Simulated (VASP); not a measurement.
# TiSe2 (P-3m1) in VASP: a series of runs

One crystal, TiSe2, is run at these levels: PBEsol, PBE, vdW-DF; tasks: phonons, band structure.

The COD entry that gives the cell may itself be a prediction, so a difference from it is no test against experiment.

All numbers are computed with VASP 6.6.1; they aren't measurements. Logs are shortened: lines on timing, memory, paths and dates and some standing lists are left out, and cuts for length are marked.

## 1. The structure

It takes space group P-3m1 (No. 164, trigonal). The conventional cell has a = 3.536 Å, b = 3.536 Å, c = 6.004 Å, α = 90.00°, β = 90.00°, γ = 120.00°. Se (site symmetry 3m) has 3 Ti at 2.55 Å as nearest neighbours. Ti (site symmetry -3m) is surrounded by 6 Se at 2.55 Å.

## 2. Phonons, PBEsol

The input, POSCAR:

```
TiSe2
1.0
    3.5360000000      0.0000000000      0.0000000000
   -1.7680000000      3.0622658278      0.0000000000
    0.0000000000      0.0000000000      6.0040000000
Se Ti
2 1
Direct
    0.6666666667      0.3333333333      0.7448000000
    0.3333333333      0.6666666667      0.2552000000
    0.0000000000      0.0000000000      0.0000000000
```

The input, INCAR.step1:

```
SYSTEM = TiSe2
PREC     = Accurate       ! precision mode
ENCUT    = 600            ! plane-wave cutoff, eV
EDIFF    = 1E-8           ! SCF threshold, eV
ISMEAR   = 0              ! smearing method
SIGMA    = 0.02           ! smearing width, eV
LREAL    = .False.        ! projectors in reciprocal space
LASPH    = .True.         ! aspherical terms in the spheres
NELM     = 100            ! most SCF steps
ALGO     = Normal         ! electronic algorithm
ISIF     = 3              ! what is computed and relaxed
LWAVE    = .False.        ! write WAVECAR
LCHARG   = .False.        ! write CHGCAR
GGA      = PS             ! functional
IBRION   = 2              ! ionic algorithm
NSW      = 40             ! ionic steps
EDIFFG   = -0.002         ! ionic threshold
```

The input, INCAR.step2:

```
SYSTEM = TiSe2
PREC     = Accurate       ! precision mode
ENCUT    = 600            ! plane-wave cutoff, eV
EDIFF    = 1E-8           ! SCF threshold, eV
ISMEAR   = 0              ! smearing method
SIGMA    = 0.02           ! smearing width, eV
LREAL    = .False.        ! projectors in reciprocal space
LASPH    = .True.         ! aspherical terms in the spheres
NELM     = 100            ! most SCF steps
ALGO     = Normal         ! electronic algorithm
ISIF     = 2              ! what is computed and relaxed
LWAVE    = .False.        ! write WAVECAR
LCHARG   = .False.        ! write CHGCAR
GGA      = PS             ! functional
IBRION   = 8              ! ionic algorithm
NSW      = 1              ! ionic steps
```

The input, KPOINTS:

```
regular mesh
0
Gamma
  7 7 4
  0 0 0
```

Potentials or basis: VASP PAW PBE potentials, release 64 (Se, Ti_sv).

Started as:

```bash
cat potpaw_PBE.64/Se/POTCAR potpaw_PBE.64/Ti_sv/POTCAR > POTCAR
cp INCAR.step1 INCAR
mpirun -np 1 vasp_std > vasp.out
cp CONTCAR POSCAR
cp INCAR.step2 INCAR
mpirun -np 1 vasp_std > vasp.out
```

OUTCAR:

```text
SYSTEM = TiSe2
   PREC = Accurate
   ENCUT = 600
   EDIFF = 1E-8
   ISMEAR = 0
   LREAL = .False.
   LASPH = .True.
   NELM = 100
   ISIF = 2
   GGA = PS
   IBRION = 8
   NSW = 1

 ion  position               nearest neighbor table
   1  0.667  0.333  0.740-   3 2.53   3 2.53   3 2.53
   2  0.333  0.667  0.260-   3 2.53   3 2.53   3 2.53
   3  0.000  0.000  0.000-   1 2.53   2 2.53   1 2.53   2 2.53   1 2.53   2 2.53

  LATTYP: Found a hexagonal cell.
 ALAT       =     3.4752928353
 C/A-ratio  =     1.7092911852

  Lattice vectors:

 A1 = (   3.4752928353,   0.0000000000,   0.0000000000)
 A2 = (  -1.7376464176,   3.0096918810,   0.0000000000)
 A3 = (   0.0000000000,   0.0000000000,   5.9402874092)

Analysis of symmetry for initial positions (statically):
=====================================================================
 Subroutine PRICEL returns:
 Original cell was already a primitive cell.

 Routine SETGRP: Setting up the symmetry group for a
 hexagonal supercell.

 Subroutine GETGRP returns: Found 12 space group operations
 (whereof 12 operations were pure point group operations)
 out of a pool of 24 trial point group operations.

The static configuration has the point symmetry D_3d.

Analysis of symmetry for dynamics (positions and initial velocities):
=====================================================================
 Subroutine PRICEL returns:
 Original cell was already a primitive cell.

 Routine SETGRP: Setting up the symmetry group for a
 hexagonal supercell.

 Subroutine GETGRP returns: Found 12 space group operations
 (whereof 12 operations were pure point group operations)
 out of a pool of 24 trial point group operations.

The dynamic configuration has the point symmetry D_3d.

 Subroutine INISYM returns: Found 12 space group operations
 (whereof 12 operations are pure point group operations),
 and found     1 'primitive' translations

----------------------------------------------------------------------------------------

                                     Primitive cell

  volume of cell :      62.1328

  direct lattice vectors                    reciprocal lattice vectors
     3.475292835  0.000000000  0.000000000     0.287745536  0.166129963  0.000000000
    -1.737646418  3.009691881  0.000000000     0.000000000  0.332259925  0.000000000
     0.000000000  0.000000000  5.940287409     0.000000000  0.000000000  0.168342023

  length of vectors
     3.475292835  3.475292835  5.940287409     0.332259925  0.332259925  0.168342023

  position of ions in fractional coordinates (direct lattice)
     0.666666667  0.333333333  0.739614490
     0.333333333  0.666666667  0.260385510
     0.000000000  0.000000000  0.000000000

  ion indices of the primitive-cell ions
   primitive index   ion index
                 1           1
                 2           2
                 3           3

----------------------------------------------------------------------------------------

 KPOINTS: regular mesh

Automatic generation of k-mesh.
 Grid dimensions read from file:
 generate k-points for:    7    7    4

 Generating k-lattice:

  Cartesian coordinates                     Fractional coordinates (reciprocal lattice)
     0.041106505  0.023732852  0.000000000     0.142857143  0.000000000  0.000000000
     0.000000000  0.047465704  0.000000000     0.000000000  0.142857143  0.000000000
     0.000000000  0.000000000  0.042085506     0.000000000  0.000000000  0.250000000
[... 90 lines left out ...]
  energy-cutoff  :      600.00
  volume of cell :       62.13
 maximum number of plane-waves:      2091
   NGX = 13   NGY = 13   NGZ = 23

--------------------------------------- Ionic step        1  -------------------------------------------

 number of electron      24.0000000 magnetization

 Free energy of the ion-electron system (eV)
  ---------------------------------------------------
  ext. energy  EPLUGINS =         0.00000000
  ---------------------------------------------------
  free energy    TOTEN  =       -19.46320986 eV

  energy without entropy =      -19.46274701  energy(sigma->0) =      -19.46297844

 E-fermi :   5.1716     XC(G=0): -10.4035

 val. band max:        5.0473850741   @ k =   0.0000   0.4286   0.2500
 cond. band min:       5.1737586588   @ k =   0.1429  -0.0000   0.0000
 fundamental gap:      0.1263735846
 Fermi energy:         5.1716028570

 k-point     1 :       0.0000    0.0000    0.0000
  band No.  band energies     occupation
      1     -52.0981      2.00000
      2     -28.4437      2.00000
      3     -28.4197      2.00000
      4     -28.4197      2.00000
      5      -9.0399      2.00000
      6      -7.4968      2.00000
[... 433 lines left out ...]
      3     -28.4433      2.00000
      4     -28.4204      2.00000
      5      -7.4676      2.00000
      6      -7.1618      2.00000
[... 8 lines left out ...]
     15       7.0106      0.00000
     16       8.3212      0.00000

 [... further k-points ...]
[... 5 lines left out ...]
  --------------------------------------------------------------------------------------
  -------------------------------------------------------------------------------------
  Total       -0.0027076     -0.0027076      0.0017421      0.0000000     -0.0000000      0.0000000
  in kB       -0.0698189     -0.0698189      0.0449234      0.0000000     -0.0000000      0.0000000
  external PRESSURE =      -0.0315715 kB  Pullay stress =       0.0000000 kB

 VOLUME and BASIS-vectors are now :
 -----------------------------------------------------------------------------
  energy-cutoff  :      600.00
  volume of cell :       62.13
      direct lattice vectors                 reciprocal lattice vectors
     3.475292835  0.000000000  0.000000000     0.287745536  0.166129963  0.000000000
    -1.737646418  3.009691881  0.000000000     0.000000000  0.332259925  0.000000000
     0.000000000  0.000000000  5.940287409     0.000000000  0.000000000  0.168342023

 POSITION                                       TOTAL-FORCE (eV/Angst)
 -----------------------------------------------------------------------------------
      1.73765      1.00323      4.39352         0.000000     -0.000000      0.000403
     -0.00000      2.00646      1.54676        -0.000000      0.000000     -0.000403
      0.00000      0.00000      0.00000        -0.000000      0.000000      0.000000
 -----------------------------------------------------------------------------------
    total drift:                               -0.000000      0.000000      0.000000

  FREE ENERGIE OF THE ION-ELECTRON SYSTEM (eV)
  ---------------------------------------------------
  free  energy   TOTEN  =       -19.4632098648 eV

  energy  without entropy=      -19.4627470145  energy(sigma->0) =      -19.46297844

[... ionic steps 2 to 9 ...]

--------------------------------------- Ionic step       10  -------------------------------------------

------------------------ aborting loop because EDIFF is reached ----------------------------------------

[... ionic steps 11 to 11 ...]

--------------------------------------- Ionic step       12  -------------------------------------------

 Free energy of the ion-electron system (eV)
  ---------------------------------------------------
  ---------------------------------------------------
  free energy    TOTEN  =        -0.72247365 eV

  energy without entropy =       -0.72247366

------------------------ aborting loop because EDIFF is reached ----------------------------------------

 INTERNAL STRAIN TENSOR  FOR ION    3  DIRECTION 3   (eV/Angst):
 -----------------------------------------------------------------------------
     0.00461  0.00000  0.00000
    -0.00000  0.00461  0.00000
     0.00000 -0.00000 -0.02654

 INTERNAL STRAIN TENSOR FOR ION    3 for displacements in x,y,z  (eV/Angst):
          X           Y           Z          XY          YZ          ZX
  --------------------------------------------------------------------------------
  x     0.00000     0.00000     0.00000     0.00000     0.00000     0.00000
  y     0.00000     0.00000     0.00000     0.00000     0.00000     0.00000
  z     0.00000     0.00000     0.00000     0.00000     0.00000     0.00000

 SECOND DERIVATIVES (NOT SYMMETRIZED)
 ------------------------------------
               1X          1Y          1Z          2X          2Y          2Z          3X          3Y          3Z
  1X    -4.078494    0.000000    0.000000    1.521910    0.000000    0.000000    2.556583    0.000000    0.000000
  1Y     0.000000   -4.078494    0.000000   -0.000000    1.521910   -0.000000    0.000000    2.556583    0.000000
  1Z     0.000000   -0.000000   -9.266295    0.000000    0.000000    2.673206   -0.000000    0.000000    6.593089
  2X     1.521910    0.000000    0.000000   -4.078494    0.000000    0.000000    2.556583    0.000000    0.000000
  2Y    -0.000000    1.521910   -0.000000    0.000000   -4.078494    0.000000    0.000000    2.556583    0.000000
  2Z     0.000000    0.000000    2.673206    0.000000   -0.000000   -9.266295   -0.000000    0.000000    6.593089
  3X     2.563092    0.000000    0.000000    2.563092    0.000000    0.000000   -5.126183    0.000000    0.000000
  3Y     0.000000    2.563092    0.000000    0.000000    2.563092    0.000000    0.000000   -5.126183    0.000000
  3Z     0.000000   -0.000000    6.611387    0.000000   -0.000000    6.611387    0.000000    0.000000  -13.222774

 Eigenvectors and eigenvalues of the dynamical matrix
 ----------------------------------------------------

   1 f  =    9.375604 THz    58.908659 2PiTHz  312.736497 cm-1    38.774366 meV
             X         Y         Z           dx          dy          dz
      1.737646  1.003231  4.393523     0.000000   -0.000000   -0.340704
     -0.000000  2.006461  1.546765     0.000000   -0.000000   -0.340704
      0.000000  0.000000  0.000000    -0.000000    0.000000    0.876265
[... 43 lines left out ...]
   9 f/i=    0.005486 THz     0.034467 2PiTHz    0.182979 cm-1     0.022686 meV
             X         Y         Z           dx          dy          dz
      1.737646  1.003231  4.393523     0.000000    0.000000    0.619613
     -0.000000  2.006461  1.546765     0.000000    0.000000    0.619613
      0.000000  0.000000  0.000000     0.000000    0.000000    0.481829

--------------------------------------------------------------------------------------------------------

 ELASTIC MODULI CONTR FROM IONIC RELAXATION (kBar)
 Direction    XX          YY          ZZ          XY          YZ          ZX
 --------------------------------------------------------------------------------
 XX        -286.1387   -176.0445   -497.0933     -0.0000    190.6310      0.0000
 YY        -176.0445   -286.1387   -497.0933      0.0000   -190.6310     -0.0000
 ZZ        -497.0933   -497.0933  -1069.2808      0.0000     -0.0000     -0.0000
 XY          -0.0000      0.0000      0.0000    -55.0471      0.0000    173.8515
 YZ         190.6310   -190.6310     -0.0000      0.0000   -660.1650     -0.0000
 ZX           0.0000     -0.0000     -0.0000    173.8515     -0.0000   -549.0633
 --------------------------------------------------------------------------------
```

Wall time 8.8 min (1 thread of Intel Xeon 6975P-C (Granite Rapids), shared host); peak memory 0.41 GiB.

What came out:

| Quantity | Value |
| --- | --- |
| Relaxed volume | 20.71 Å³/atom |
| Relaxed cell | a = 3.475 Å, b = 3.475 Å, c = 5.940 Å, α = 90.00°, β = 90.00°, γ = 120.00° |
| Space group after relaxing (to 0.05 Å) | P-3m1 (No. 164) |
| Highest phonon frequency at Γ, LO-TO splitting left out | 313 cm⁻¹ |

The path:
| step | energy change (eV) | largest force (eV/Å) | pressure (GPa) | volume (Å³) |
| --- | --- | --- | --- | --- |
| 1 | 0.0000 | 0.0610 | -2.25 | 65.01 |
| 2 | -0.0092 | 0.3734 | 1.76 | 62.19 |
| 3 | -0.0147 | 0.2037 | 0.16 | 63.23 |
| 4 | -0.0189 | 0.0834 | 0.00 | 63.01 |
| 5 | -0.0192 | 0.0391 | -0.05 | 62.93 |
| 6 | -0.0195 | 0.0335 | -0.07 | 62.86 |
| 7 | -0.0202 | 0.0165 | -0.10 | 62.64 |
| 8 | -0.0206 | 0.0194 | -0.17 | 62.21 |
| 9 | -0.0203 | 0.0437 | 0.40 | 61.71 |
| 10 | -0.0207 | 0.0020 | -0.01 | 62.07 |
| 11 | -0.0207 | 0.0023 | -0.02 | 62.07 |
| 12 | -0.0207 | 0.0044 | 0.00 | 62.08 |
| 13 | -0.0207 | 0.0053 | 0.00 | 62.08 |
| 14 | -0.0207 | 0.0010 | 0.02 | 62.08 |
| 15 | -0.0207 | 0.0009 | 0.03 | 62.09 |
| 16 | -0.0207 | 0.0004 | 0.02 | 62.10 |
| 17 | -0.0207 | 0.0005 | -0.01 | 62.13 |

Final structure:
```
Se Ti
1.0
     3.47529    0.00000    0.00000
    -1.73765    3.00969    0.00000
     0.00000    0.00000    5.94029
Se Ti
2 1
Direct
  0.66667 0.33333 0.73961
  0.33333 0.66667 0.26039
  0.00000 0.00000 0.00000
```

Phonon frequencies in cm⁻¹ (negative: imaginary):
```tsv
q point	frequencies
(0.000, 0.000, 0.000)	0 0 0 139 139 195 195 203 313
```

Caveat: the PAW data sets were made with another functional, which shifts forces and pressure a little; this functional lacks dispersion, which binds the layers, so the pressure and a relaxed spacing across them are unreliable.

[end of part 1 of 2]
